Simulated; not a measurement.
**Property card for RbNbO3**

Method: DFT PBE, scalar-relativistic, plane waves, PAW.

Settings: cutoff 420 eV, Γ-centred mesh 6×6×6 on the computed 5-atom cell, Gaussian smearing of 0.02 eV; no spin polarisation.

The structure is relaxed at this level of theory with its symmetry kept.

```yaml
crystal:
  lattice:
    - [3.97098, 0.00000, 0.00000]
    - [0.00000, 3.00464, 3.03753]
    - [0.00000, -3.00464, 3.03753]
  atoms:
    - { symbol: Rb, position: [0.00000, 0.00191, 0.00191] }
    - { symbol: Nb, position: [0.50000, 0.52551, 0.52551] }
    - { symbol: O, position: [0.00000, 0.46971, 0.46971] }
    - { symbol: O, position: [0.50000, 0.48656, 0.95511] }
    - { symbol: O, position: [0.50000, 0.95511, 0.48656] }
```

- Space group: Amm2 (No. 38)
- Volume per atom: 14.50 Å³
- Formation energy from the elements' standard states (uncorrected): -2.448 eV/atom
- Kohn–Sham band gap: 2.71 eV, indirect from T to Γ
- Löwdin character of the top 1 eV of the valence band: O 2p 96 %
- Löwdin character of the lowest 1 eV of the conduction band: Nb 4d 74 %, O 2p 21 %
- Electron masses at the edge by Cartesian direction of the standard setting (m_e; degenerate bands sorted by energy; no spin-orbit coupling): x: 0.46; y: 1.2; z: 0.95
- Hole masses at the edge by Cartesian direction of the standard setting (m_e; degenerate bands sorted by energy; no spin-orbit coupling): x: 1.4; y: 1.8; z: 2.0
- Electronic dielectric constant xx, yy, zz of the standard setting (independent particles): 5.5, 5.4, 4.7
- Bader charges (e): Rb (1 in the cell) 0.83, Nb (1 in the cell) 2.65, O (1 in the cell) -1.20, O (2 in the cell) -1.14

Cost: 12 runs of about 15 core-minutes in all, on Intel Xeon Platinum 8488C (Sapphire Rapids) (shared hosts).